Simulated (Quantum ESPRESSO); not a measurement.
# TiS2 in Quantum ESPRESSO: notebook

One slab, TiS2, is run at these levels: PBE; tasks: work function.

Program: Quantum ESPRESSO 7.5. These are calculated values, not measurements. Logs are shortened: lines on timing, memory, paths and dates and some standing lists are left out, and cuts for length are marked.

### 1 The slab as given

The cell holds a slab with vacuum, 6 atoms: a = 3.412 Å, b = 3.412 Å, c = 23.543 Å, α = 90.00°, β = 90.00°, γ = 120.00°.

### 2 Work function, PBE

pw.in

```
&CONTROL
  calculation = 'scf'
  prefix = 'pwscf'
  outdir = './tmp'
  pseudo_dir = './pseudo'
  tprnfor = .true.
  disk_io = 'low'
/
&SYSTEM
  ibrav = 0
  celldm(1) = 8
  nat = 6
  ntyp = 2
  ecutwfc = 70
  nbnd = 33
  occupations = 'smearing'
  smearing = 'fd'
  degauss = 0.00367493
/
&ELECTRONS
  conv_thr = 6d-09
  electron_maxstep = 150
  mixing_beta = 0.3
  mixing_mode = 'local-TF'
/
ATOMIC_SPECIES
S     32.0600 S_ONCV_PBE-1.2.upf
Ti    47.8670 Ti_ONCV_PBE-1.2.upf
CELL_PARAMETERS alat
  0.8059683274103  -0.0000000000000   0.0000000000000
 -0.4029841637049   0.6979890461828   0.0000000000000
  0.0000000000000   0.0000000000000   5.5611096611253
ATOMIC_POSITIONS crystal
S      0.6666666667    0.3333333334    0.3185727939
Ti     0.0000000000    0.0000000000    0.3790485293
S      0.3333333333    0.6666666666    0.4395242646
S      0.6666666667    0.3333333334    0.5604757354
Ti     0.0000000000    0.0000000000    0.6209514707
S      0.3333333333    0.6666666666    0.6814272061
K_POINTS automatic
9 9 1 0 0 0
```

pp_density.in

```
&INPUTPP
  prefix = 'pwscf'
  outdir = './tmp'
  filplot = 'density.dat'
  plot_num = 0
/
&PLOT
  nfile = 1
  filepp(1) = 'density.dat'
  iflag = 3
  output_format = 6
  fileout = 'density.cube'
/
```

pp_potential.in

```
&INPUTPP
  prefix = 'pwscf'
  outdir = './tmp'
  filplot = 'potential.dat'
  plot_num = 11
/
&PLOT
  nfile = 1
  filepp(1) = 'potential.dat'
  iflag = 3
  output_format = 6
  fileout = 'potential.cube'
/
```

pp_elf.in

```
&INPUTPP
  prefix = 'pwscf'
  outdir = './tmp'
  filplot = 'elf.dat'
  plot_num = 8
/
&PLOT
  nfile = 1
  filepp(1) = 'elf.dat'
  iflag = 3
  output_format = 6
  fileout = 'elf.cube'
/
```

Potentials or basis: SG15 PBE 1.2.

Command:

```bash
> OMP_NUM_THREADS=1 mpirun -n 2 pw.x -nk 2 -in pw.in > pw.out
> OMP_NUM_THREADS=1 mpirun -n 1 pp.x -in pp_density.in > pp_density.out
> OMP_NUM_THREADS=1 mpirun -n 1 pp.x -in pp_potential.in > pp_potential.out
> OMP_NUM_THREADS=1 mpirun -n 1 pp.x -in pp_elf.in > pp_elf.out
```

pw.out:

```text
This program is part of the open-source Quantum ESPRESSO suite
     for quantum simulation of materials; please cite
         "P. Giannozzi et al., J. Phys.:Condens. Matter 21 395502 (2009);
         "P. Giannozzi et al., J. Phys.:Condens. Matter 29 465901 (2017);
         "P. Giannozzi et al., J. Chem. Phys. 152 154105 (2020);
     in publications or presentations arising from this work. More details at

     Message from routine setup:
     using ibrav=0 with symmetry is DISCOURAGED, use correct ibrav instead

     K-points division:     npool     =       2
     Subspace diagonalization in iterative solution of the eigenvalue problem:
     a serial algorithm will be used

     G-vector sticks info
     --------------------
     sticks:   dense  smooth     PW     G-vecs:    dense   smooth      PW
     Sum         805     805    241               126681   126681   19855

     Using Slab Decomposition

     bravais-lattice index     =            0
     lattice parameter (alat)  =       8.0000  a.u.
     unit-cell volume          =    1601.7621 (a.u.)^3
     number of atoms/cell      =            6
     number of atomic types    =            2
     number of electrons       =        48.00
     number of Kohn-Sham states=           33
     kinetic-energy cutoff     =      70.0000  Ry
     charge density cutoff     =     280.0000  Ry
     scf convergence threshold =      6.0E-09
     mixing beta               =       0.3000
     number of iterations used =            8  local-TF  mixing
     Exchange-correlation= PBE
                           (   1   4   3   4   0   0   0)

     celldm(1)=   8.000000  celldm(2)=   0.000000  celldm(3)=   0.000000
     celldm(4)=   0.000000  celldm(5)=   0.000000  celldm(6)=   0.000000

     crystal axes: (cart. coord. in units of alat)
               a(1) = (   0.805968  -0.000000   0.000000 )
               a(2) = (  -0.402984   0.697989   0.000000 )
               a(3) = (   0.000000   0.000000   5.561110 )

     reciprocal axes: (cart. coord. in units 2 pi/alat)
               b(1) = (  1.240744  0.716344 -0.000000 )
               b(2) = (  0.000000  1.432687 -0.000000 )
               b(3) = ( -0.000000 -0.000000  0.179820 )

     PseudoPot. # 1 for S  read from file:
     S_ONCV_PBE-1.2.upf
     Pseudo is Norm-conserving, Zval =  6.0
     Generated using ONCVPSP code by D. R. Hamann
     Using radial grid of  602 points,  4 beta functions with:
                l(1) =   0
                l(2) =   0
                l(3) =   1
                l(4) =   1

     PseudoPot. # 2 for Ti read from file:
     Ti_ONCV_PBE-1.2.upf
     Pseudo is Norm-conserving, Zval = 12.0
     Generated using ONCVPSP code by D. R. Hamann
     Using radial grid of  602 points,  6 beta functions with:
                l(1) =   0
                l(2) =   0
                l(3) =   1
                l(4) =   1
                l(5) =   2
                l(6) =   2

     atomic species   valence    mass     pseudopotential
     S                 6.00    32.06000     S ( 1.00)
     Ti               12.00    47.86700     Ti( 1.00)

     12 Sym. Ops., with inversion, found

   Cartesian axes

     site n.     atom                  positions (alat units)
         1        S      tau(   1) = (   0.4029842   0.2326630   1.7716182  )
         2        Ti     tau(   2) = (   0.0000000   0.0000000   2.1079304  )
         3        S      tau(   3) = (   0.0000000   0.4653260   2.4442426  )
         4        S      tau(   4) = (   0.4029842   0.2326630   3.1168670  )
         5        Ti     tau(   5) = (   0.0000000   0.0000000   3.4531792  )
         6        S      tau(   6) = (   0.0000000   0.4653260   3.7894914  )

     number of k points=    12  Fermi-Dirac smearing, width (Ry)=  0.0037
                       cart. coord. in units 2pi/alat
        k(    1) = (   0.0000000   0.0000000   0.0000000), wk =   0.0246914
        k(    2) = (   0.0000000   0.1591875   0.0000000), wk =   0.1481481
        k(    3) = (   0.0000000   0.3183749   0.0000000), wk =   0.1481481
        k(    4) = (   0.0000000   0.4775624   0.0000000), wk =   0.1481481
        k(    5) = (   0.0000000   0.6367499   0.0000000), wk =   0.1481481
        k(    6) = (   0.1378604   0.2387812   0.0000000), wk =   0.1481481
        k(    7) = (   0.1378604   0.3979687   0.0000000), wk =   0.2962963
        k(    8) = (   0.1378604   0.5571561   0.0000000), wk =   0.2962963
        k(    9) = (   0.1378604   0.7163436   0.0000000), wk =   0.1481481
        k(   10) = (   0.2757208   0.4775624   0.0000000), wk =   0.1481481
        k(   11) = (   0.2757208   0.6367499   0.0000000), wk =   0.2962963
        k(   12) = (   0.4135812   0.7163436   0.0000000), wk =   0.0493827

     Dense  grid:   126681 G-vectors     FFT dimensions: (  36,  36, 240)

     Initial potential from superposition of free atoms

     starting charge      47.7392, renormalised to      48.0000

     negative rho (up, down):  4.018E-04 0.000E+00
     Starting wfcs are random

     Self-consistent Calculation

     iteration #  1     ecut=    70.00 Ry     beta= 0.30
     Davidson diagonalization with overlap
     ethr =  1.00E-02,  avg # of iterations = 15.1

     negative rho (up, down):  5.287E-05 0.000E+00

     total energy              =    -313.04794306 Ry
     estimated scf accuracy    <       1.01302575 Ry

     iteration #  2     ecut=    70.00 Ry     beta= 0.30
     Davidson diagonalization with overlap
     ethr =  2.11E-03,  avg # of iterations =  4.7

     negative rho (up, down):  2.376E-06 0.000E+00

     total energy              =    -313.07771269 Ry
     estimated scf accuracy    <       0.28568942 Ry

     iteration #  3     ecut=    70.00 Ry     beta= 0.30
     Davidson diagonalization with overlap
     ethr =  5.95E-04,  avg # of iterations =  4.2

     total energy              =    -313.13835169 Ry
     estimated scf accuracy    <       0.05069505 Ry

     iteration #  4     ecut=    70.00 Ry     beta= 0.30
     Davidson diagonalization with overlap
     ethr =  1.06E-04,  avg # of iterations =  3.5

     total energy              =    -313.14475121 Ry
     estimated scf accuracy    <       0.06316424 Ry

     iteration #  5     ecut=    70.00 Ry     beta= 0.30
     Davidson diagonalization with overlap
     ethr =  1.06E-04,  avg # of iterations =  1.5

     total energy              =    -313.14483545 Ry
     estimated scf accuracy    <       0.01203500 Ry

     iteration #  6     ecut=    70.00 Ry     beta= 0.30
     Davidson diagonalization with overlap
     ethr =  2.51E-05,  avg # of iterations =  5.4

     total energy              =    -313.14676602 Ry
     estimated scf accuracy    <       0.00354310 Ry
[... 69 lines left out ...]
     total energy              =    -313.14766822 Ry
     estimated scf accuracy    <       0.00000020 Ry

     iteration # 16     ecut=    70.00 Ry     beta= 0.30
     Davidson diagonalization with overlap
     ethr =  4.08E-10,  avg # of iterations =  4.5

     total energy              =    -313.14766837 Ry
     estimated scf accuracy    <       0.00000009 Ry

     iteration # 17     ecut=    70.00 Ry     beta= 0.30
     Davidson diagonalization with overlap
     ethr =  1.80E-10,  avg # of iterations =  2.6

     negative rho (up, down):  4.088E-06 0.000E+00

     total energy              =    -313.14766859 Ry
     estimated scf accuracy    <       0.00000011 Ry

     iteration # 18     ecut=    70.00 Ry     beta= 0.30
     Davidson diagonalization with overlap
     ethr =  1.80E-10,  avg # of iterations =  2.0

     negative rho (up, down):  4.663E-06 0.000E+00

     total energy              =    -313.14766861 Ry
     estimated scf accuracy    <          7.6E-09 Ry

     iteration # 19     ecut=    70.00 Ry     beta= 0.30
     Davidson diagonalization with overlap
     ethr =  1.59E-11,  avg # of iterations =  2.7

     End of self-consistent calculation

          k = 0.0000 0.0000 0.0000 ( 15869 PWs)   bands (ev):

   -56.9042 -56.9042 -33.1187 -33.1186 -33.0731 -33.0731 -33.0731 -33.0731
   -12.8635 -12.6605 -11.6687 -11.3904  -4.2067  -3.4419  -1.9566  -1.9566
    -1.9334  -1.9334  -1.0818   0.0637   0.7552   0.7552   0.8437   0.8437
     1.2780   1.2780   1.2865   1.2865   1.8226   2.1623   4.3462   4.3462
     4.4935

          k = 0.0000 0.1592 0.0000 ( 15893 PWs)   bands (ev):

   -56.9029 -56.9029 -33.1157 -33.1156 -33.0882 -33.0882 -33.0765 -33.0765
   -12.7214 -12.5207 -11.6143 -11.3526  -4.0468  -3.3080  -2.4278  -2.2463
    -1.9137  -1.8805  -0.6495  -0.3103  -0.1852   0.2035   0.2165   0.2954
     1.4393   1.4531   1.7909   1.8109   2.0686   2.4153   3.9599   4.0431
     4.2288

          k = 0.0000 0.3184 0.0000 ( 15883 PWs)   bands (ev):

   -56.8994 -56.8994 -33.1263 -33.1263 -33.1080 -33.1080 -33.0852 -33.0852
   -12.3307 -12.1396 -11.4698 -11.2566  -3.6608  -3.0802  -2.9933  -2.6520
    -1.8412  -1.8257  -1.7843  -1.6667  -0.3963  -0.3670  -0.2577   0.0944
     1.2434   1.3115   2.2125   2.2558   2.3767   2.6502   3.6207   3.9249
     4.1119

          k = 0.0000 0.4776 0.0000 ( 15865 PWs)   bands (ev):

   -56.8954 -56.8954 -33.1691 -33.1691 -33.0995 -33.0995 -33.0950 -33.0950
   -11.8130 -11.6479 -11.2867 -11.1468  -3.7577  -3.5662  -3.2141  -2.9275
    -2.6605  -2.0736  -1.8632  -1.7812  -0.9047  -0.6376  -0.5051  -0.3961
     0.9941   1.1131   2.3169   2.3557   2.5635   2.7417   4.0144   4.1815
     4.3901

          k = 0.0000 0.6367 0.0000 ( 15832 PWs)   bands (ev):

   -56.8928 -56.8928 -33.1968 -33.1968 -33.1014 -33.1014 -33.0939 -33.0939
   -11.4144 -11.3014 -11.1347 -11.0649  -4.3620  -4.3000  -3.4608  -3.0903
    -2.1951  -1.9652  -1.9469  -1.8525  -1.3833  -0.7544  -0.6825  -0.5253
     0.8529   0.9850   2.3137   2.3220   2.6738   2.7225   4.2763   4.5063
     4.5619

          k = 0.1379 0.2388 0.0000 ( 15899 PWs)   bands (ev):

   -56.9004 -56.9004 -33.1134 -33.1134 -33.1105 -33.1105 -33.0839 -33.0839
   -12.4544 -12.2596 -11.5148 -11.2857  -3.7626  -3.1082  -2.8532  -2.5584
    -1.9189  -1.9045  -1.1691  -1.1495  -0.5058  -0.4612  -0.3321   0.2048
     1.5376   1.6019   1.9848   2.0082   2.3628   2.6438   3.7426   3.9958
     4.0028
[... 19 lines left out ...]
   -56.8921 -56.8921 -33.1956 -33.1956 -33.1118 -33.1118 -33.0925 -33.0924
   -11.3043 -11.2131 -11.0903 -11.0434  -4.3226  -4.2872  -3.4528  -3.1340
    -2.0641  -2.0624  -2.0034  -1.9439  -1.3523  -1.2993  -1.1052  -0.8854
     1.2205   1.3745   2.3382   2.3447   2.6210   2.6524   4.0430   4.1637
     4.5668

          k = 0.2757 0.4776 0.0000 ( 15845 PWs)   bands (ev):

   -56.8936 -56.8936 -33.1710 -33.1710 -33.1164 -33.1164 -33.0957 -33.0956
   -11.5594 -11.4105 -11.2011 -11.1041  -3.5779  -3.4734  -3.3206  -3.2329
    -2.4116  -2.1267  -1.9942  -1.8798  -1.7596  -1.6876  -0.7960  -0.7483
     1.7108   1.7684   2.1426   2.3632   2.5582   2.5629   3.5562   3.7029
     4.4921

          k = 0.2757 0.6367 0.0000 ( 15790 PWs)   bands (ev):

   -56.8916 -56.8916 -33.1806 -33.1806 -33.1329 -33.1329 -33.0916 -33.0915
   -11.2352 -11.1369 -11.0740 -11.0506  -3.8748  -3.8429  -3.4566  -3.2432
    -2.5172  -2.4276  -2.0178  -1.9586  -1.8255  -1.5550  -1.3139  -1.1581
     1.7323   1.8417   2.3020   2.4394   2.4725   2.5307   3.7155   3.8753
     4.3955

          k = 0.4136 0.7163 0.0000 ( 15768 PWs)   bands (ev):

   -56.8909 -56.8909 -33.1613 -33.1613 -33.1613 -33.1613 -33.0901 -33.0901
   -11.0936 -11.0936 -11.0167 -11.0167  -3.4970  -3.4970  -3.3715  -3.2939
    -3.2939  -3.1280  -2.0101  -1.7111  -1.7111  -1.6833  -1.4871  -1.4871
     1.9547   1.9638   2.3407   2.3407   2.5023   2.5023   3.9108   3.9108
     4.2505

     the Fermi energy is     0.8036 ev

!    total energy              =    -313.14766859 Ry
     estimated scf accuracy    <          5.5E-09 Ry
     smearing contrib. (-TS)   =      -0.00067172 Ry
     internal energy E=F+TS    =    -313.14699688 Ry

     The total energy is F=E-TS. E is the sum of the following terms:
     one-electron contribution =   -1950.68541998 Ry
     hartree contribution      =     977.49210439 Ry
     xc contribution           =     -46.59303731 Ry
     ewald contribution        =     706.63935601 Ry

     convergence has been achieved in  19 iterations

     Forces acting on atoms (cartesian axes, Ry/au):

     atom    1 type  1   force =     0.00000000    0.00000000   -0.00042487
     atom    2 type  2   force =     0.00000000    0.00000000    0.00000001
     atom    3 type  1   force =    -0.00000000   -0.00000000   -0.00520997
     atom    4 type  1   force =     0.00000000    0.00000000    0.00520997
     atom    5 type  2   force =     0.00000000    0.00000000   -0.00000001
     atom    6 type  1   force =     0.00000000   -0.00000000    0.00042487

     Total force =     0.007392     Total SCF correction =     0.000190

=------------------------------------------------------------------------------=
   JOB DONE.
=------------------------------------------------------------------------------=
```

It took 1.7 min on 2 MPI ranks of Intel Xeon Platinum 8488C (Sapphire Rapids), shared host; peak memory 0.54 GiB.

What came out:

| Quantity | Value |
| --- | --- |
| Free energy | -4260.5911 eV |
| Largest force | 0.134 eV/Å |
| Band gap on the k mesh | none (metal or under the smearing width) |
| Work function of the upper face | 5.82 eV |
| Work function of the lower face | 5.82 eV |

Forces in eV/Å, atoms in the order of the input:
```
S    0.000  0.000 -0.011
Ti   0.000  0.000  0.000
S    0.000  0.000 -0.134
S    0.000  0.000  0.134
Ti   0.000  0.000  0.000
S    0.000  0.000  0.011
```

Levels at points of the mesh, in eV from the Fermi level:
```tsv
k point	band 20	band 21	band 22	band 23	band 24	band 25	band 26	band 27	band 28	band 29
(0.00, 0.00, 0.00)	-0.74	-0.05	-0.05	0.04	0.04	0.47	0.47	0.48	0.48	1.02
```

(Continued in part 2 of 2.)
